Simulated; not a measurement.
These are results of an electronic-structure code, DFT PBE, scalar-relativistic, plane waves, PAW, not measurements. All cells share a 420 eV cutoff and Γ-centred k meshes spaced about 0.3 Å⁻¹ or finer (0.25 for metals, 2π included). Collinear spin in cells that started with moments and kept them past the coarse steps, no spin elsewhere.

All energies are static (0 K, no zero-point motion). All come from trial cells, and lower structures may exist.

**Question.** Order these relaxed structures of VF3 by energy, lowest first, with the energy over the lowest of them.
1.

Space group Immm (No. 71). a = 3.081 Å, b = 3.838 Å, c = 9.603 Å, α = 90.00°, β = 90.00°, γ = 90.00°
```json
{"atom": "V", "site": "2c", "symmetry": "mmm", "x": "0.5000", "y": "0.5000", "z": "0.0000"}
{"atom": "F", "site": "4j", "symmetry": "mm2", "x": "0.0000", "y": "0.5000", "z": "0.8715"}
{"atom": "F", "site": "2b", "symmetry": "mmm", "x": "0.5000", "y": "0.0000", "z": "0.0000"}
```

2.

Space group R-3c:H (No. 167). a = 5.294 Å, b = 5.294 Å, c = 13.493 Å, α = 90.00°, β = 90.00°, γ = 120.00°
```csv
atom,site,symmetry,x,y,z
V,6b,-3.,0.0000,0.0000,0.5000
F,18e,.2,0.0000,0.5796,0.2500
```

3.

Space group I4mm (No. 107). a = 3.837 Å, b = 3.837 Å, c = 9.277 Å, α = 90.00°, β = 90.00°, γ = 90.00°
| atom | site | symmetry | x | y | z |
| --- | --- | --- | --- | --- | --- |
| V | 2a | 4mm | 0.0000 | 0.0000 | 0.0891 |
| F | 4b | 2mm. | 0.0000 | 0.5000 | 0.1137 |
| F | 2a | 4mm | 0.5000 | 0.5000 | 0.3959 |

**Answer.** 2 (0 meV/atom), 1 (63 meV/atom), 3 (210 meV/atom). Forms: 2 AlF3 type, R-3c, moments up to 1.5 μB; 1 Immm, moments up to 1.5 μB; 3 I4mm, moments up to 1.4 μB. Counting F atoms around V (those within 1.25 times the shortest such distance or 1.15 times the sum of covalent radii): cell 2 has V 6; cell 1 has V 6; cell 3 has V 5.

Weakly bound directions are ill-defined at this level, which has no dispersion term (Immm, I4mm), and this can change margins and order among such cells. In such compounds of V a zero gap at this level may well be an artefact, since no Hubbard U is applied. Another magnetic order may lie lower. With atoms moved at random, R-3c came back. Without a clear test, and held by symmetry: Immm and I4mm. The R-3c cell has the structure into which a cell as deposited in COD relaxes. Some structure types and database cells were kept out of the candidates from the start, so a known form may be missing.

Time and hardware: 8 of the runs behind this (inputs of 4 to 8 atoms; 1 unconverged or failed) lasted 8.8 s to 2.7 min of wall time each (median 57 s), on one thread of AMD EPYC 9R45 (Zen 5). Launch command: `dft run input.yaml --threads 1 --pin off --max-ram 2560MiB --backend cpu --events-out ev --progress --plain --runs-dir out`. The hosts were shared with other jobs. The program was a development build.
